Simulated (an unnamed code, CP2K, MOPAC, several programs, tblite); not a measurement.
# What each method gives for BaZn2P2 (I4/mmm)

BaZn2P2 (started from an entry of an open crystallographic database), relaxed with r2SCAN in the unnamed code, was computed with several methods. The symmetry is I4/mmm (No. 139, tetragonal); a = 4.001 Å, c = 13.286 Å in the conventional setting, 21.27 Å³ an atom. Ba is surrounded by 8 P at 3.40 Å; Zn is surrounded by 4 P at 2.47 Å; P is surrounded by 4 Zn at 2.47 Å and 4 Ba at 3.40 Å. Calculated for a static, non-magnetic cell.

Space group I4/mmm (No. 139). a = 4.001 Å, b = 4.001 Å, c = 13.286 Å, α = 90.00°, β = 90.00°, γ = 90.00°

| atom | site | symmetry | x | y | z |
| --- | --- | --- | --- | --- | --- |
| Ba | 2a | 4/mmm | 0.0000 | 0.0000 | 0.0000 |
| Zn | 4d | -4m2 | 0.0000 | 0.5000 | 0.2500 |
| P | 4e | 4mm | 0.0000 | 0.0000 | 0.3586 |

Gaps and times are for a single point on this cell; volume and bulk modulus come from each method's own relaxation or energy curve at fixed shape, which is too stiff where a cell has free coordinates or axes. Times are rough, from shared hosts (Arm Neoverse V1), and each method has its own mesh and cell size. A double dagger marks a value from a curve with shape and coordinates held. PM7 (MOPAC): levels, charges or heat of formation failed a check of plausibility, so no values are given. PM7 (MOPAC), GFN2-xTB (tblite) treat a cluster of cells at its zone centre, which samples few k points: where these miss a band edge, the gap comes out too large for that reason alone. Gaps from k meshes are read at a limited set of points (mesh, symmetry points, PBE's band edges), so each method's own least gap may be somewhat smaller. xTB and the PM methods were fitted mostly to molecules, and can miss a solid's gap by electronvolts. Minimal bases can be far off for gaps. d marks a direct gap, i an indirect one (no mark: not told apart), a dash a value that wasn't computed or didn't pass its checks.

```
                          method              kind      gap (eV)  own volume (Å³/atom)  bulk modulus (GPa)  atoms computed  processor time
light PBE (260 eV, its own mesh)  light plane-wave  overlap 0.07                     –                   –               5           2.5 s
                     PM7 (MOPAC)    semi-empirical             –                     –                   –              90               –
               GFN2-xTB (tblite)     tight binding             0                     –                   –              90               –
                             PBE         semilocal  overlap 0.10                 21.52                 63‡               5            28 s
                  PBE/SZV (CP2K)       small basis        1.46 d                     –                   –               5               –
                          r2SCAN         semilocal        0.15 i                 21.27                 69‡               5            60 s
                 PBE/DZVP (CP2K)       small basis  overlap 0.09                22.07‡                 63‡               5               –
```


Volumes against r2SCAN's: PBE +1.2 %.

Runs without a result: GFN1-xTB (tblite) (single point), PM6 (MOPAC) (single point, out of time).

With PBE the bands overlap or touch, or nearly. Semilocal functionals can close a real gap, so this doesn't show a metal; small gaps of other methods may in turn close between the points read or with spin-orbit coupling, and the solid may be a semimetal.

Spin-orbit coupling is left out.
